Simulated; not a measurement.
**LiVO3: Coordination and ¹⁷O quadrupole coupling**

Cell: a Materials Project structure (computed, not necessarily an observed phase).

```yaml
crystal:
  lattice:
    - [5.13133, -4.16353, 0.00000]
    - [5.13133, 4.16353, 0.00000]
    - [-2.14666, 0.00000, 5.42540]
  atoms:
    - { symbol: Li, position: [0.91956, 0.08044, 0.25000] }
    - { symbol: Li, position: [0.08044, 0.91956, 0.75000] }
    - { symbol: Li, position: [0.27687, 0.72313, 0.25000] }
    - { symbol: Li, position: [0.72313, 0.27687, 0.75000] }
    - { symbol: V, position: [0.81065, 0.62030, 0.23586] }
    - { symbol: V, position: [0.62030, 0.81065, 0.73586] }
    - { symbol: V, position: [0.18935, 0.37970, 0.76414] }
    - { symbol: V, position: [0.37970, 0.18935, 0.26414] }
    - { symbol: O, position: [0.32122, 0.38439, 0.08041] }
    - { symbol: O, position: [0.67878, 0.61561, 0.91959] }
    - { symbol: O, position: [0.38439, 0.32122, 0.58041] }
    - { symbol: O, position: [0.99873, 0.22184, 0.66234] }
    - { symbol: O, position: [0.00127, 0.77816, 0.33766] }
    - { symbol: O, position: [0.22184, 0.99873, 0.16234] }
    - { symbol: O, position: [0.92306, 0.37266, 0.22302] }
    - { symbol: O, position: [0.77816, 0.00127, 0.83766] }
    - { symbol: O, position: [0.37266, 0.92306, 0.72302] }
    - { symbol: O, position: [0.62734, 0.07694, 0.27698] }
    - { symbol: O, position: [0.07694, 0.62734, 0.77698] }
    - { symbol: O, position: [0.61561, 0.67878, 0.41959] }
```

Sites (sets of like atoms) are named by element and the number of their first atom in this list.

Level of theory: DFT, PBE, plane waves and PAW, scalar-relativistic, 420 eV cutoff, Γ-centred 4×4×4 k-points, Fermi–Dirac smearing 0.02 eV.

Q(¹⁷O) = -25.58 mb.

Question: Order the O environments from the weakest to the strongest quadrupole coupling.
A. O9: 2 V at 1.80–1.82 Å, 1 Li at 2.17 Å
B. O15: 1 V at 1.64 Å, 1 Li at 1.99 Å, angle 151°; also 1 Li at 2.65 Å
C. O12: 1 V at 1.67 Å, 2 Li at 1.97–2.13 Å; also 1 Li at 2.27 Å

Answer: B (1.38 MHz, η = 0.71), C (1.92 MHz, η = 0.22), A (2.22 MHz, η = 0.50).

Cost: a run of the calculation behind this (20 atoms in its input) took 59 s on one thread of Arm Neoverse V1. Command: `dft run input.yaml --threads 1 --pin off --max-ram 2560MiB --backend cpu --events-out ev --progress --plain --runs-dir out`. The host was shared with other jobs. The program was a development build.
